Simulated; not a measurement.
# PaO: equation of state

Aim: scale the cell of PaO up and down at fixed shape and fractional positions, and get the equilibrium volume and bulk modulus with LAPW, PAW and all-electron datasets made for the crystal.

Method: DFT PBE, scalar-relativistic.

## 1. Starting point

The structure is cubic, space group Fm-3m (No. 225). Conventional cell: a = 4.923 Å, b = 4.923 Å, c = 4.923 Å, α = 90.00°, β = 90.00°, γ = 90.00°. Pa (site symmetry m-3m) is surrounded by 6 O at 2.46 Å. O (site symmetry m-3m) has 6 Pa at 2.46 Å as nearest neighbours.

As a file:

```
Pa O
1.0
     0.00000    2.46130    2.46130
     2.46130    0.00000    2.46130
     2.46130    2.46130    0.00000
Pa O
1 1
Cartesian
  2.4613 2.4613 2.4613
  0.0000 0.0000 0.0000
```

Structure: COD 1537781, as refined from experiment and not relaxed.

Atoms are numbered in the order of the input: Pa1, O2.

## 2. Volume × 0.9405, LAPW

Input file input.yaml:

```yaml
crystal:
  lattice:
    - [0.0, 2.4114827057, 2.4114827057]
    - [2.4114827057, 0.0, 2.4114827057]
    - [2.4114827057, 2.4114827057, 0.0]
  atoms:
    - { symbol: Pa, position: [0.5, 0.5, 0.5] }
    - { symbol: O, position: [0.0, 0.0, 0.0] }
kpoints:
  mp_grid: { grid: [9, 9, 9] }
scf:
  occupations: { method: fermi_dirac, width: 0.03 }
hamiltonian:
  xc: pbe
  pseudopotentials: { kind: all_electron, lapw: { basis_error: 0.00025 } }
output:
  forces: true
  stress: true
  eigenvalues: true
```

Standard output, cut to the lines that bear on the results:

```text
LAPW: plane waves up to 9.628 Å⁻¹, error target 2.5e-4 eV per atom; small_component_spin mean_spin; O in spheres of 1.053 Å, 8 of its electrons in bands, Dirac shells []; Pa in spheres of 1.358 Å, 45 of its electrons in bands, Dirac shells []
band count auto-derived: 36 (N_el = 53.0; filled up to band 27; 32 by the electrons, moments and atoms)
[...]
Pseudopotentials: kind: all_electron
Pseudopotential: Pa, LAPW, valence charge 45, Koelling and Harmon's equation, gaussian nucleus
Pseudopotential: O, LAPW, valence charge 8, Koelling and Harmon's equation, gaussian nucleus
Functional definition: PBE
[...]
Crystal: 2 atoms, lattice volume = 28.047 Å³
Basis set: ecut = 353.20929634254463 eV, 411 PW (Γ), exchange–correlation at level 2
Bands: 36, of which v1, the nominal top of the filled ones, is band 27 counted from 1 (26 counted from 0)
Symmetry: 48 space group operations
Space group: Fm-3m (ITA 225), of the structure as read, at distance tolerance 3.0e-5 Å
k-points: 35 of 729
[...]
SCF iter   1: F=—  HF=-741952.636859 eV  |F-HF|=—  |Δ(HF+E_count)|=         —  Δρ=1.07e-1  dr2=4.27e0  ethr=8.07e-3  ⟨swp⟩=2.0  Hψ=7584  notcnv=0
[...]
the basis was enlarged: its passes take 616.2 KiB over the memory plan, 1 of 1 planned eigensolver slots
[...]
SCF iter  10: F=-741949.213740 eV  HF=-741949.213740 eV  |F-HF|=7.72e-8  |Δ(HF+E_count)|=   4.69e-7  Δρ=1.40e-5  dr2=6.80e-8  ethr=3.49e-9  ⟨swp⟩=2.0  Hψ=3619  notcnv=0
[...]
SCF converged after 10 iterations
Free energy (F): -741949.213740 eV
[...]
E sigma→0 (E₀):  -741949.208593 eV
Entropy (-TS):   -0.010296 eV (-5.148 meV/atom)
Fermi energy:    27.789543 eV
[...]
--- Forces (eV/Å), atoms counted from 1 ---
  atom   1  Pa    -0.00000000     0.00000000     0.00000000
  atom   2  O      0.00000000    -0.00000000     0.00000000
[...]
--- Stress (GPa, compression-positive) ---
       15.367659      -0.000000      -0.000000
       -0.000000      15.367659       0.000000
       -0.000000       0.000000      15.367659
  P = ⅓ Tr σ = 15.3677 GPa (153.677 kbar)
--- Band table (eV; the first three rows and the last of 35) ---
[...]
```

Wall time 11 s (1 thread, shared host).

Read from it: pressure 15.37 GPa; no gap.

## 3. Volume × 0.9405, PAW

Edit input.yaml of step 2 so:

```diff
@@ -14,3 +14,3 @@
   xc: pbe
-  pseudopotentials: { kind: all_electron, lapw: { basis_error: 0.00025 } }
+  pseudopotentials: { kind: paw }
 output:
@@ -19 +19,2 @@
   eigenvalues: true
+  efg: { contact_densities: true }
```

Standard output, cut to the lines that bear on the results:

```text
band count auto-derived: 19 (N_el = 19.0; filled up to band 10; 14 by the electrons, moments and atoms)
Pa: output.efg is read without spin–orbit coupling, which moves field gradients at and beside such atoms by some per cent and up to a factor of two; PAW files take it under magnetization.noncollinear and magnetization.spin_orbit
[...]
Pseudopotentials: kind: paw
Pseudopotential: Pa, paw, valence charge 13, recommended cutoff 420 eV (normal)
Pseudopotential: O, paw, valence charge 6, recommended cutoff 420 eV (normal)
[... 1 set-up line as earlier in the session ...]
[...]
Crystal: 2 atoms, lattice volume = 28.047 Å³
Basis set: ecut = 420 eV, 537 PW (Γ), exchange–correlation on 48×48×48 points (8 copies of the dense FFT grid, shifted against one another)
Bands: 19, of which v1, the nominal top of the filled ones, is band 10 counted from 1 (9 counted from 0)
[... 1 set-up line as earlier in the session ...]
[...]
  atom   1  Pa     0.00000000    -0.00000000     0.00000000
  atom   2  O     -0.00000000     0.00000000     0.00000000
[...]
--- Stress (GPa, compression-positive) ---
       15.381647      -0.000000       0.000000
        0.000000      15.381647       0.000000
       -0.000000      -0.000000      15.381647
  P = ⅓ Tr σ = 15.3816 GPa (153.816 kbar)
--- PAW observables at the nuclei: V_zz in 10²¹ V/m², potentials from the cell's mean, atoms counted from 1 ---
  atom   1  Pa V_zz =    +0.000000   η = 0.0000   by run symmetry: forbidden
            electrostatic potential = -20824.266248 V   contact ρ = 33737666.803945 e/Å³
  atom   2  O  V_zz =    +0.000000   η = 0.0000   by run symmetry: forbidden
            electrostatic potential = -638.806032 V   contact ρ = 2158.297906 e/Å³
--- Band table (eV; the first three rows and the last of 35) ---
  k-point 0: bands = ["-20.7552", "0.4121", "3.8314", "3.8314", "3.8314", "15.1067", "15.1067", "15.1067", "20.5412", "21.1916", "21.7158", "21.7158", "21.7158", "23.5708", "23.5708", "23.5708", "24.1410", "24.1410", "24.1410"]
[...]
```

It took 2.9 s on 1 thread, shared host.

Read from it: pressure 15.38 GPa; no gap.

## 4. Volume × 0.9405, crystal datasets

Edit input.yaml of step 3 so:

```diff
@@ -14,3 +14,3 @@
   xc: pbe
-  pseudopotentials: { kind: paw }
+  pseudopotentials: { kind: all_electron, datasets: crystal }
 output:
```

Standard output, cut to the lines that bear on the results:

```text
[...]
band count auto-derived: 22 (N_el = 19.0; filled up to band 10; 14 by the electrons, moments and atoms)
Pa: output.efg is read without spin–orbit coupling, which moves field gradients at and beside such atoms by some per cent and up to a factor of two; PAW files take it under magnetization.noncollinear and magnetization.spin_orbit
[...]
[... 1 set-up line as earlier in the session ...]
Pseudopotential: Pa, paw, valence charge 23, recommended cutoff 360 eV (normal), Koelling and Harmon's equation, gaussian nucleus
Pseudopotential: O, paw, valence charge 6, recommended cutoff 360 eV (normal), Koelling and Harmon's equation, gaussian nucleus
[... 1 set-up line as earlier in the session ...]
[...]
Crystal: 2 atoms, lattice volume = 28.047 Å³
Basis set: ecut = 360 eV, 411 PW (Γ), exchange–correlation on 48×48×48 points (8 copies of the dense FFT grid, shifted against one another)
[...]
--- Stress (GPa, compression-positive) ---
       15.368633      -0.000000       0.000000
        0.000000      15.368633      -0.000000
        0.000000      -0.000000      15.368633
  P = ⅓ Tr σ = 15.3686 GPa (153.686 kbar)
  It holds what live shells' own plane waves past their cutoff add
--- PAW observables at the nuclei: V_zz in 10²¹ V/m², potentials from the cell's mean, atoms counted from 1 ---
  atom   1  Pa V_zz =    +0.000000   η = 0.0000   by run symmetry: forbidden
            electrostatic potential = -20824.273516 V   contact ρ = 33706817.085274 e/Å³
  atom   2  O  V_zz =    +0.000000   η = 0.0000   by run symmetry: forbidden
            electrostatic potential = -638.833384 V   contact ρ = 2158.829415 e/Å³
--- Band table (eV; the first three rows and the last of 35) ---
  k-point 0: bands = ["-14.6694", "6.4995", "9.9181", "9.9181", "9.9181", "21.1924", "21.1924", "21.1924", "26.6268", "27.2777", "27.7991", "27.7991", "27.7991", "29.6556", "29.6556", "29.6556", "30.2262", "30.2262", "30.2262", "31.1894"]
[...]
```

Wall time 6.3 s (1 thread, shared host).

Result: pressure 15.37 GPa; no gap.

## 5. Volume × 0.97, LAPW

Input file input.yaml:

```yaml
crystal:
  lattice:
    - [0.0, 2.4364366839, 2.4364366839]
    - [2.4364366839, 0.0, 2.4364366839]
    - [2.4364366839, 2.4364366839, 0.0]
  atoms:
    - { symbol: Pa, position: [0.5, 0.5, 0.5] }
    - { symbol: O, position: [0.0, 0.0, 0.0] }
kpoints:
  mp_grid: { grid: [9, 9, 9] }
scf:
  occupations: { method: fermi_dirac, width: 0.03 }
hamiltonian:
  xc: pbe
  pseudopotentials: { kind: all_electron, lapw: { basis_error: 0.00025 } }
output:
  forces: true
  stress: true
  eigenvalues: true
```

Standard output, cut to the lines that bear on the results:

```text
LAPW: plane waves up to 9.520 Å⁻¹, error target 2.5e-4 eV per atom; small_component_spin mean_spin; O in spheres of 1.065 Å, 8 of its electrons in bands, Dirac shells []; Pa in spheres of 1.371 Å, 45 of its electrons in bands, Dirac shells []
band count auto-derived: 36 (N_el = 53.0; filled up to band 27; 32 by the electrons, moments and atoms)
[...]
[... 4 set-up lines as earlier in the session ...]
[...]
Crystal: 2 atoms, lattice volume = 28.926 Å³
Basis set: ecut = 345.28843137442783 eV, 411 PW (Γ), exchange–correlation at level 2
Bands: 36, of which v1, the nominal top of the filled ones, is band 27 counted from 1 (26 counted from 0)
[... 1 set-up line as earlier in the session ...]
[...]
SCF iter   1: F=—  HF=-741952.720315 eV  |F-HF|=—  |Δ(HF+E_count)|=         —  Δρ=1.04e-1  dr2=4.33e0  ethr=8.17e-3  ⟨swp⟩=2.0  Hψ=7546  notcnv=0
[...]
the basis was enlarged: its passes take 666.3 KiB over the memory plan, 1 of 1 planned eigensolver slots
[...]
SCF iter  10: F=-741949.276194 eV  HF=-741949.276194 eV  |F-HF|=1.22e-8  |Δ(HF+E_count)|=   7.04e-7  Δρ=1.41e-5  dr2=4.71e-8  ethr=2.12e-9  ⟨swp⟩=2.0  Hψ=3623  notcnv=0
[...]
SCF converged after 10 iterations
Free energy (F): -741949.276194 eV
[...]
E sigma→0 (E₀):  -741949.270855 eV
Entropy (-TS):   -0.010677 eV (-5.339 meV/atom)
Fermi energy:    26.922386 eV
[...]
--- Forces (eV/Å), atoms counted from 1 ---
  atom   1  Pa    -0.00000000    -0.00000000    -0.00000000
  atom   2  O      0.00000000    -0.00000000     0.00000000
[...]
--- Stress (GPa, compression-positive) ---
        7.669263      -0.000000      -0.000000
       -0.000000       7.669263       0.000000
       -0.000000       0.000000       7.669263
  P = ⅓ Tr σ = 7.6693 GPa (76.693 kbar)
--- Band table (eV; the first three rows and the last of 35) ---
[...]
```

It took 13 s on 1 thread, shared host.

Result: pressure 7.67 GPa; no gap.

## 6. Volume × 0.97, PAW

Edit input.yaml of step 5 so:

```diff
@@ -14,3 +14,3 @@
   xc: pbe
-  pseudopotentials: { kind: all_electron, lapw: { basis_error: 0.00025 } }
+  pseudopotentials: { kind: paw }
 output:
@@ -19 +19,2 @@
   eigenvalues: true
+  efg: { contact_densities: true }
```

Standard output, cut to the lines that bear on the results:

```text
band count auto-derived: 19 (N_el = 19.0; filled up to band 10; 14 by the electrons, moments and atoms)
Pa: output.efg is read without spin–orbit coupling, which moves field gradients at and beside such atoms by some per cent and up to a factor of two; PAW files take it under magnetization.noncollinear and magnetization.spin_orbit
[...]
[... 4 set-up lines as earlier in the session ...]
[...]
Crystal: 2 atoms, lattice volume = 28.926 Å³
Basis set: ecut = 420 eV, 537 PW (Γ), exchange–correlation on 48×48×48 points (8 copies of the dense FFT grid, shifted against one another)
Bands: 19, of which v1, the nominal top of the filled ones, is band 10 counted from 1 (9 counted from 0)
[... 1 set-up line as earlier in the session ...]
[...]
  atom   1  Pa     0.00000000     0.00000000     0.00000000
  atom   2  O     -0.00000000     0.00000000    -0.00000000
[...]
--- Stress (GPa, compression-positive) ---
        7.682415       0.000000       0.000000
       -0.000000       7.682415       0.000000
       -0.000000       0.000000       7.682415
  P = ⅓ Tr σ = 7.6824 GPa (76.824 kbar)
--- PAW observables at the nuclei: V_zz in 10²¹ V/m², potentials from the cell's mean, atoms counted from 1 ---
  atom   1  Pa V_zz =    -0.000000   η = 0.0000   by run symmetry: forbidden
            electrostatic potential = -20823.293933 V   contact ρ = 33737656.611659 e/Å³
  atom   2  O  V_zz =    -0.000000   η = 0.0000   by run symmetry: forbidden
            electrostatic potential = -637.954199 V   contact ρ = 2158.317106 e/Å³
--- Band table (eV; the first three rows and the last of 35) ---
  k-point 0: bands = ["-21.4384", "-0.1339", "3.0612", "3.0612", "3.0612", "14.5603", "14.5603", "14.5603", "19.9241", "20.3127", "21.0612", "21.0612", "21.0612", "22.7813", "22.7813", "22.7813", "23.3115", "23.3115", "23.3115"]
[...]
```

It took 3.1 s on 1 thread, shared host.

In short: pressure 7.68 GPa; no gap.

[end of part 1 of 2]
